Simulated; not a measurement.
# NaCrO2: magnetic order and moments

This session on NaCrO2 sets out to sweep the held total moment.

Method: DFT PBEsol, scalar-relativistic, plane waves, PAW.

### 1 The system as given

Symmetry: R-3m, No. 166, trigonal system. Conventional cell: a = 2.991 Å, b = 2.991 Å, c = 15.762 Å, α = 90.00°, β = 90.00°, γ = 120.00°. Na (site symmetry -3m) has 6 O at 2.34 Å in its first shell of neighbours. Cr (site symmetry -3m) is surrounded by 6 O at 2.02 Å. O (site symmetry 3m) has 3 Cr at 2.02 Å and 3 Na at 2.34 Å in its first shell of neighbours.

Structure file:

```cif
data_structure
_symmetry_space_group_name_H-M 'R-3m:H'
_symmetry_Int_Tables_number 166
_cell_length_a 2.9908
_cell_length_b 2.9908
_cell_length_c 15.7623
_cell_angle_alpha 90.000
_cell_angle_beta 90.000
_cell_angle_gamma 120.000
_cell_volume 122.10
loop_
_atom_site_label
_atom_site_type_symbol
_atom_site_symmetry_multiplicity
_atom_site_Wyckoff_symbol
_atom_site_fract_x
_atom_site_fract_y
_atom_site_fract_z
_atom_site_occupancy
Na1 Na 3 b 0.33333 0.66667 0.16667 1
Cr1 Cr 3 a 0.00000 0.00000 0.00000 1
O1 O 6 c 0.00000 0.00000 0.26720 1
```

The structure comes from the Materials Project (structure only); it is used as listed.

### 2 The base input

Contents of input.yaml:

```yaml
crystal:
  lattice:
    - [1.4954021916, 0.8633708578, 5.2541103959]
    - [-1.4954021916, 0.8633708578, 5.2541103959]
    - [0.0, -1.7267417157, 5.2541103959]
  atoms:
    - { symbol: Na, position: [0.5, 0.5, 0.5] }
    - { symbol: Cr, position: [0.0, 0.0, 0.0], spin: 2.67 }
    - { symbol: O, position: [0.26719628, 0.26719628, 0.26719628] }
    - { symbol: O, position: [0.73280372, 0.73280372, 0.73280372] }
basis:
  ecutwfc: 420
kpoints:
  mp_grid: { grid: [12, 12, 12] }
hamiltonian:
  xc: pbesol
scf:
  occupations: { method: gaussian, width: 0.02 }
output:
  forces: true
  stress: true
  eigenvalues: true
  populations: true
magnetization:
  spin_polarized: true
```

It was run beforehand and gave: -1487.3210 eV/atom at zero smearing, pressure -1.94 GPa, largest force 0.331 eV/Å, gap on the mesh 1.19 eV, site moments Cr +2.42 μB, in 10 SCF cycles and 14 s.

### 3 Held total moment set to 0 μB

input.yaml, as its differences from that of step 2:

```diff
@@ -7,3 +7,3 @@
     - { symbol: Na, position: [0.5, 0.5, 0.5] }
-    - { symbol: Cr, position: [0.0, 0.0, 0.0], spin: 2.67 }
+    - { symbol: Cr, position: [0.0, 0.0, 0.0] }
     - { symbol: O, position: [0.26719628, 0.26719628, 0.26719628] }
@@ -18,2 +18,3 @@
   occupations: { method: gaussian, width: 0.02 }
+  lower_state_search: "off"
 output:
@@ -22,4 +23,5 @@
   eigenvalues: true
-  populations: true
 magnetization:
   spin_polarized: true
+  initial_magnetization: 0.0
+  spin_locking: { lock_magnetization: hard }
```

Started as:

```
> dft run input.yaml --threads 1 --pin off --max-ram 2560MiB --backend cpu --events-out ev --progress --plain --runs-dir out
```

Output (excerpt; [...] marks lines left out):

```text
Warning: output.stress: scf.convergence.dr2_threshold = 1e-7 eV (the SCF's general default) is looser than the 4e-10 eV advised for a printed stress (1e-10 eV for each atom of the cell: 4). What an SCF threshold leaves in a stress goes as its square root, and in the free energy as the [...]
Warning: RAYON_NUM_THREADS=1 ignored (pool sized by the plan → 1); use --threads N
[...]
Pseudopotentials: kind: paw
Pseudopotential: Na, paw, valence charge 9, recommended cutoff 420 eV (normal), Na.paw
Pseudopotential: Cr, paw, valence charge 14, recommended cutoff 420 eV (normal), Cr.paw
Pseudopotential: O, paw, valence charge 6, recommended cutoff 420 eV (normal), O.paw
Functional definition: PBEsol
[...]
Crystal: 4 atoms, lattice volume = 40.701 Å³
Basis set: ecut = 420 eV, 791 PW (Γ), FFT grids on a1−a3, a2−a3, a3, exchange–correlation on 40×40×80 points (8 copies of the dense FFT grid, shifted against one another)
Bands: 22, of which v1, the nominal top of the filled ones, is band 18 counted from 1 (17 counted from 0)
Symmetry: 12 space group operations
Space group: R-3m (ITA 166), of the structure as read, at distance tolerance 3.4e-5 Å
k-points: 189 of 1728
[...]
SCF iter   1: F=—  HF=-5948.972434 eV  |F-HF|=—  |Δ(HF+E_count)|=         —  Δρ=4.60e-2 (↑4.60e-2 ↓4.60e-2)  dr2=3.49e0  dr2_m=0.00e0  M=0.000 μB ∫|m|=0.000 μB  β_m=0.30  ethr=3.10e-3  ⟨swp⟩=5.0  Hψ=15828  notcnv=0
[...]
spin=Collinear: Kerker preconditioning applied to the charge; magnetization (m = ρ↑ − ρ↓) channel mixes plain (no charge-response kernel on spin).
[...]
SCF iter  13: F=-5948.144133 eV  HF=-5948.144133 eV  |F-HF|=2.96e-8  |Δ(HF+E_count)|=   5.52e-9  Δρ=4.65e-6 (↑4.65e-6 ↓4.65e-6)  dr2=3.47e-8  dr2_m=0.00e0  M=0.000 μB ∫|m|=0.000 μB  ethr=2.86e-10  ⟨swp⟩=4.0  Hψ=11778  notcnv=0
[...]
SCF converged after 13 iterations
Stability checked in part: among states of this total moment the steps that led to this state did not find it unstable. No probe was made; neither looks for a lower state of another moment (fixed_total_moment; see scf.lower_state_search)
Magnetization: 0.0000 μB (17.5000 up, 17.5000 down)
Absolute magnetization: 0.0000 μB (∫|ρ↑−ρ↓|)
Spin contamination: 0.0000 ħ² per cell (⟨S²⟩ above its minimum at these occupations)
Per-site moments (μB) at R_I (Å): [(0.0, 0.966741435563421), (0.0, 0.8320227543566598), (0.0, 0.8320227543566598), (0.0, 0.8320227543566602)]
Free energy (F): -5948.144133 eV
[...]
E sigma→0 (E₀):  -5948.143245 eV
Entropy (-TS):   -0.001776 eV (-0.444 meV/atom)
Fermi energy:    11.215400 (↑ 11.215400, ↓ 11.215400) eV
[...]
--- Forces (eV/Å), atoms counted from 1 ---
  atom   1  Na     0.00000000     0.00000000     0.00000000
  atom   2  Cr    -0.00000000     0.00000000     0.00000000
  atom   3  O      0.00000000     0.00000000    -0.02880763
  atom   4  O      0.00000000    -0.00000000     0.02880763
[...]
--- Stress (GPa, compression-positive) ---
      -16.143898      -0.000000       0.000000
        0.000000     -16.143898      -0.000000
        0.000000      -0.000000      -0.511792
  P = ⅓ Tr σ = -10.9332 GPa (-109.332 kbar)
--- Band table (eV; the first three rows and the last of 378) ---
  k-point 0 ↑: bands = ["-61.1314", "-40.5016", "-32.6053", "-32.6053", "-32.4425", "-12.6759", "-12.5096", "-12.5096", "-9.0974", "-7.5448", "3.8318", "5.3546", "5.3546", "7.6780", "7.9797", "7.9797", "10.4800", "10.4800", "11.4231", "13.4706", "13.4706", "13.7249"]
[...]
```

Run time: 5.8 s. Hardware: 1 thread of INTEL XEON PLATINUM 8581C at 2.30GHz (Emerald Rapids), shared host; peak memory 0.51 GiB.

Read-out: -1487.0358 eV/atom at zero smearing, pressure -10.93 GPa, largest force 0.029 eV/Å and no gap on the mesh. The log warns that no starting moments were given.

### 4 Held total moment: 0.5 μB

input.yaml, as its differences from that of step 3:

```diff
@@ -25,3 +25,3 @@
   spin_polarized: true
-  initial_magnetization: 0.0
+  initial_magnetization: 0.5
   spin_locking: { lock_magnetization: hard }
```

Started as:

```
> dft run input.yaml --threads 1 --pin off --max-ram 2560MiB --backend cpu --events-out ev --progress --plain --runs-dir out
```

Output (excerpt; [...] marks lines left out):

```text
[...]
SCF converged after 15 iterations
Stability checked in part: among states of this total moment the steps that led to this state did not find it unstable. No probe was made; neither looks for a lower state of another moment (fixed_total_moment; see scf.lower_state_search)
an eigenvalue changed by more than its tolerance at an iteration that met the thresholds in force, so the SCF went on 1 time: the last check found none over its tolerance
Magnetization: 0.5000 μB (17.7500 up, 17.2500 down)
Absolute magnetization: 1.1715 μB (∫|ρ↑−ρ↓|, with the PAW one-centre terms)
Spin contamination: 0.6368 ħ² per cell (⟨S²⟩ above its minimum at these occupations)
Per-site moments (μB) at R_I (Å): [(-0.00014628033818866535, 0.966741435563421), (0.425484697233554, 0.8320227543566598), (0.0036295789761454883, 0.8320227543566598), (0.0036295789761454315, 0.8320227543566602)]
Free energy (F): -5948.286742 eV
[...]
E sigma→0 (E₀):  -5948.286163 eV
Entropy (-TS):   -0.001157 eV (-0.289 meV/atom)
Fermi energy:    11.186215 (↑ 10.840323, ↓ 11.532108) eV
[...]
--- Forces (eV/Å), atoms counted from 1 ---
  atom   1  Na    -0.00000000     0.00000000    -0.00000000
  atom   2  Cr    -0.00000000     0.00000000    -0.00000000
  atom   3  O      0.00000000    -0.00000000     0.02688666
  atom   4  O      0.00000000     0.00000000    -0.02688666
[...]
--- Stress (GPa, compression-positive) ---
      -11.709683       0.000000       0.000000
        0.000000     -11.709683      -0.000000
        0.000000      -0.000000      -0.530771
  P = ⅓ Tr σ = -7.9834 GPa (-79.834 kbar)
--- Band table (eV; the first three rows and the last of 378) ---
  k-point 0 ↑: bands = ["-61.2319", "-40.4942", "-32.8855", "-32.8855", "-32.1867", "-12.6692", "-12.5018", "-12.5018", "-9.0740", "-7.5082", "3.9122", "5.3337", "5.3337", "7.7509", "7.9905", "7.9905", "10.0281", "10.0281", "11.9161", "13.4485", "13.4485", "13.7334"]
[...]
```

Wall time 15 s (1 thread of INTEL XEON PLATINUM 8581C at 2.30GHz (Emerald Rapids), shared host); peak memory 0.55 GiB.

Result: -1487.0715 eV/atom at zero smearing, pressure -7.98 GPa, largest force 0.027 eV/Å and no gap on the mesh. Site moments in spheres: Cr +0.43 μB; cell moment 0.50 μB.

### 5 Held total moment set to 1 μB

input.yaml, as its differences from that of step 4:

```diff
@@ -25,3 +25,3 @@
   spin_polarized: true
-  initial_magnetization: 0.5
+  initial_magnetization: 1.0
   spin_locking: { lock_magnetization: hard }
```

Started as:

```
> dft run input.yaml --threads 1 --pin off --max-ram 2560MiB --backend cpu --events-out ev --progress --plain --runs-dir out
```

Output (excerpt; [...] marks lines left out):

```text
[...]
SCF converged after 14 iterations
Stability checked in part: among states of this total moment the steps that led to this state did not find it unstable. No probe was made; neither looks for a lower state of another moment (fixed_total_moment; see scf.lower_state_search)
Magnetization: 1.0000 μB (18.0000 up, 17.0000 down)
Absolute magnetization: 1.6167 μB (∫|ρ↑−ρ↓|, with the PAW one-centre terms)
Spin contamination: 0.6915 ħ² per cell (⟨S²⟩ above its minimum at these occupations)
Per-site moments (μB) at R_I (Å): [(-0.00018657519473135446, 0.966741435563421), (0.8291882558848266, 0.8320227543566598), (0.00798229460140211, 0.8320227543566598), (0.007982294601402177, 0.8320227543566602)]
Free energy (F): -5948.478414 eV
[...]
E sigma→0 (E₀):  -5948.478414 eV
Fermi energy:    11.248176 (↑ 10.960530, ↓ 11.440812) eV
[...]
--- Forces (eV/Å), atoms counted from 1 ---
  atom   1  Na     0.00000000     0.00000000     0.00000000
  atom   2  Cr     0.00000000     0.00000000     0.00000000
  atom   3  O      0.00000000    -0.00000000     0.02449274
  atom   4  O      0.00000000     0.00000000    -0.02449274
[...]
--- Stress (GPa, compression-positive) ---
       -9.245702       0.000000       0.000000
        0.000000      -9.245702      -0.000000
        0.000000      -0.000000      -0.214026
  P = ⅓ Tr σ = -6.2351 GPa (-62.351 kbar)
--- Band table (eV; the first three rows and the last of 378) ---
  k-point 0 ↑: bands = ["-61.4218", "-40.4792", "-33.0699", "-33.0699", "-32.3863", "-12.6553", "-12.4864", "-12.4864", "-9.0571", "-7.4829", "3.9141", "5.3116", "5.3116", "7.7874", "8.0132", "8.0132", "9.7538", "9.7538", "11.8241", "13.3840", "13.3840", "13.7251"]
[...]
```

Run time: 13 s. Hardware: 1 thread of INTEL XEON PLATINUM 8581C at 2.30GHz (Emerald Rapids), shared host; peak memory 0.55 GiB.

This run gives -1487.1196 eV/atom at zero smearing, pressure -6.24 GPa, largest force 0.024 eV/Å and no gap on the mesh. Site moments in spheres: Cr +0.83 μB; cell moment 1.00 μB.

### 6 Held total moment: 1.5 μB

input.yaml, as its differences from that of step 5:

```diff
@@ -25,3 +25,3 @@
   spin_polarized: true
-  initial_magnetization: 1.0
+  initial_magnetization: 1.5
   spin_locking: { lock_magnetization: hard }
```

Started as:

```
> dft run input.yaml --threads 1 --pin off --max-ram 2560MiB --backend cpu --events-out ev --progress --plain --runs-dir out
```

Output (excerpt; [...] marks lines left out):

```text
Warning: output.stress: scf.convergence.dr2_threshold = 1e-7 eV (the SCF's general default) is looser than the 4e-10 eV advised for a printed stress (1e-10 eV for each atom of the cell: 4). What an SCF threshold leaves in a stress goes as its square root, and in the free energy as the [...]
Warning: RAYON_NUM_THREADS=1 ignored (pool sized by the plan → 1); use --threads N
[...]
[... 5 set-up lines as earlier in the session ...]
[...]
Crystal: 4 atoms, lattice volume = 40.701 Å³
Basis set: ecut = 420 eV, 791 PW (Γ), FFT grids on a1−a3, a2−a3, a3, exchange–correlation on 40×40×80 points (8 copies of the dense FFT grid, shifted against one another)
Bands: 23, of which v1, the nominal top of the filled ones, is band 18 counted from 1 (17 counted from 0)
[...]
Magnetization: 1.5000 μB (18.2500 up, 16.7500 down)
Absolute magnetization: 1.6496 μB (∫|ρ↑−ρ↓|, with the PAW one-centre terms)
Spin contamination: 0.1916 ħ² per cell (⟨S²⟩ above its minimum at these occupations)
Per-site moments (μB) at R_I (Å): [(-0.00048190460809980566, 0.966741435563421), (1.24936808955151, 0.8320227543566598), (0.00385819036146916, 0.8320227543566598), (0.003858190361469087, 0.8320227543566602)]
Free energy (F): -5948.548326 eV
[...]
E sigma→0 (E₀):  -5948.548169 eV
Entropy (-TS):   -0.000314 eV (-0.079 meV/atom)
Fermi energy:    11.231480 (↑ 11.012415, ↓ 11.450545) eV
[...]
--- Forces (eV/Å), atoms counted from 1 ---
  atom   1  Na    -0.00000000     0.00000000     0.00000000
  atom   2  Cr     0.00000000     0.00000000     0.00000000
  atom   3  O      0.00000000    -0.00000000     0.38068576
  atom   4  O      0.00000000     0.00000000    -0.38068576
[...]
--- Stress (GPa, compression-positive) ---
       -9.077407       0.000000       0.000000
        0.000000      -9.077407      -0.000000
        0.000000      -0.000000      -3.252397
  P = ⅓ Tr σ = -7.1357 GPa (-71.357 kbar)
--- Band table (eV; the first three rows and the last of 378) ---
[... band rows left out ...]
[...]
```

Run time: 12 s. Hardware: 1 thread of INTEL XEON PLATINUM 8581C at 2.30GHz (Emerald Rapids), shared host; peak memory 0.56 GiB.

Result: -1487.1370 eV/atom at zero smearing, pressure -7.14 GPa, largest force 0.381 eV/Å and no gap on the mesh. Site moments in spheres: Cr +1.25 μB; cell moment 1.50 μB.

[end of part 1 of 2]
